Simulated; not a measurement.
**CaPd: changes ranked by their effect on the pressure**

```
CELL_PARAMETERS angstrom
3.50569 0.00000 0.00000
0.00000 3.50569 0.00000
0.00000 0.00000 3.50569
ATOMIC_POSITIONS crystal
Ca 0.00000 0.00000 0.00000
Pd 0.50000 0.50000 0.50000
```

Atoms are numbered in the order listed.

Structure from Materials Project entry mp-213 (possibly hypothetical), not relaxed further.

Spin polarisation is left out, and whether a magnetic state lies lower isn't shown here.

Theory: DFT, PBEsol, all-electron LAPW, scalar-relativistic.

Settings: a Γ-centred 12×12×12 k mesh, Fermi–Dirac smearing of 0.05 eV, basis error target 0.25 meV/atom, no spin polarisation.

In this reference run the pressure is -1.9 GPa (positive in compression). Each change below is made alone, on the same k mesh, with fractional coordinates held unless an atom is moved; x, y and z are the Cartesian axes.

(1) Order the changes by the shift of the pressure, most negative first.
A. spin-orbit coupling on
B. no relativity
C. functional lda
D. volume scaled by 1.03
E. functional r2scan
F. functional pbe

## Answers

(1) C (-3.0 GPa), D (-1.5 GPa), A (0.0 GPa), E (+1.8 GPa), B (+2.4 GPa), F (+3.5 GPa).

Cost: 7 timed runs behind this (inputs of 2 atoms) needed 23 s to 4.8 min of wall time each (median 28 s), on one thread of Arm Neoverse V1 (where recorded). Some hosts were shared with other jobs. The program was a development build.
